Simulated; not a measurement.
# Settings compared: Cu$_{2}$HgGeS$_{4}$

Run with:

```bash
dft run input.yaml --threads 1 --pin off --max-ram 2560MiB --backend cpu --events-out ev --progress --plain --runs-dir out
```

Input:

```yaml
crystal:
  lattice:
    - [0.0, 5.451213, 0.0]
    - [5.451213, 0.0, 0.0]
    - [2.725607, 2.725607, -5.236485]
  atoms:
    - { symbol: S, position: [0.4, 0.4, 0.7358] }
    - { symbol: S, position: [0.6, 0.1358, 0.2642] }
    - { symbol: S, position: [0.8642, 0.8642, 0.7358] }
    - { symbol: S, position: [0.1358, 0.6, 0.2642] }
    - { symbol: Ge, position: [0.5, 0.5, 0.0] }
    - { symbol: Hg, position: [0.0, 0.0, 0.0] }
    - { symbol: Cu, position: [0.75, 0.25, 0.5] }
    - { symbol: Cu, position: [0.25, 0.75, 0.5] }
  symmetry: { tolerance: 0.0003 }
kpoints:
  mp_grid: { grid: [4, 4, 4], shift: [0, 0, 0] }
magnetization:
  spin_polarized: false
scf:
  occupations: { method: fermi_dirac }
hamiltonian:
  pseudopotentials: { kind: paw }
  xc: pbe
basis:
  ecutwfc: 420
output:
  forces: true
  stress: true
  eigenvalues: true
```

Origin of the cell: a database entry, scaled a little.

The smearing width isn't typed, so it takes its default of 0.1 eV.

Output of this run (shortened):

```
SCF iter   1: F=—  HF=-34969.198479 eV  Δρ=1.06e-3  dr2=1.29e-3  defer=8
SCF iter   2: F=—  HF=-34969.200067 eV  Δρ=1.23e-3  dr2=1.31e-3  defer=8
SCF iter   3: F=—  HF=-34969.199948 eV  Δρ=3.36e-4  dr2=1.23e-4  defer=8
SCF iter   4: F=—  HF=-34969.200151 eV  Δρ=1.29e-4  dr2=1.37e-5  defer=2
SCF iter   5: F=—  HF=-34969.200249 eV  Δρ=4.83e-5  dr2=2.65e-6  defer=2
SCF iter   6: F=—  HF=-34969.200251 eV  Δρ=1.14e-5  dr2=2.34e-7  defer=2
SCF iter   7: F=—  HF=-34969.200251 eV  Δρ=8.42e-6  dr2=1.00e-7
SCF iter   8: F=-34969.200251 eV  HF=-34969.200251 eV  Δρ=4.12e-6  dr2=2.14e-8
SCF 1 converged in 8 iterations: F = -34969.200251 eV  dr2 = 2.14e-8
SCF converged after 8 iterations
Free energy (F): -34969.200251 eV
Harris-Foulkes:  -34969.200251 eV  (|F-HF|=1.72e-8)
Internal energy: -34969.188252 eV  (E = F + TS)
E sigma→0 (E₀):  -34969.194252 eV
Entropy (-TS):   -0.011999 eV (-1.500 meV/atom)
Fermi energy:    9.354179 eV
--- Per-component energies (eV) ---
  E_band       = -1590.821947
  E_kinetic    = 1745.790772
  E_local      = -17277.120466  (includes V_loc(G=0)·N_el)
  E_nonlocal   = 1400.016303
  E_hartree    = 7573.041162
  E_xc         = -862.600208
  E_vxc        = -906.789694  (∫ρ·V_xc dr)
  E_paw        = -17703.404397  (= ΣΔE_a)
  E_vpaw       = -1698.789438  (= ΣTr[D̂ρ^β])
  E_aug_tail   = 0.001743  (compensation charges beyond the density's cutoff)
  E_ewald      = -9844.913160
  E_smearing   = -0.011999  (= −TS)
  Σ components = -34969.200251   (vs F -34969.200251, Δ=0.00e0)
--- Forces (eV/Å), atoms counted from 1 ---
  atom   1  S      0.301942     0.301942     0.464585
  atom   2  S      0.301942    -0.301942    -0.464585
  atom   3  S     -0.301942    -0.301942     0.464585
  atom   4  S     -0.301942     0.301942    -0.464585
  atom   5  Ge    -0.000000     0.000000     0.000000
  atom   6  Hg    -0.000000    -0.000000    -0.000000
  atom   7  Cu     0.000000     0.000000    -0.000000
  atom   8  Cu     0.000000    -0.000000    -0.000000
  max |Σ_I F_I| component: 2.00e-16 eV/Å
--- Stress (GPa, compression-positive) ---
        4.369888       0.000000      -0.000000
        0.000000       4.369888      -0.000000
       -0.000000      -0.000000       4.674974
  P = ⅓ Tr σ = 4.4716 GPa (44.716 kbar)
```

The same input was run again with these changes:

1. `basis.ecutrho_ratio` default → 9; `scf.mixing.algorithm` default → anderson; `scf.mixing.beta` default → 0.1; `scf.mixing.ndim` default → 4
2. `scf.algorithm` default → direct_min
3. `scf.occupations.method` fermi_dirac → cold; `scf.occupations.width` default → 0.005; `hamiltonian.xc` pbe → r2scan; `hamiltonian.hubbard` default → { sites: [{ species: Cu, l: d, u_eff: 6.0 }], double_counting: amf }
4. `basis.xc_grid` default → 1; `scf.mixing.algorithm` default → broyden; `scf.mixing.beta` default → 0.2

```tsv
run	end	SCF iterations	P (GPa)	max force component (eV/Å)	moment (μB)	ΔE(σ→0) (meV/atom)
base	converged	8	4.47	0.465	–	0
1	converged	10	4.47	0.465	–	0.00
2	converged	5	4.47	0.465	–	0.00
3	converged	10	1.94	0.423	–	–
4	converged	9	4.47	0.465	–	-0.01
```

Energies are compared only where functional, datasets, charge and starting cell are the same.

Caveats of the base run: no moments, though an odd count or open d shells may carry them; no spin-orbit coupling, though heavy elements are present; the k mesh is coarse if the cell is a metal.

Run 3: the cutoff lies below the datasets' advice.

Time of the base run: 11 s on 1 thread of Arm Neoverse V1, on a shared host, peak memory 0.43 GiB, from the program's own first density.
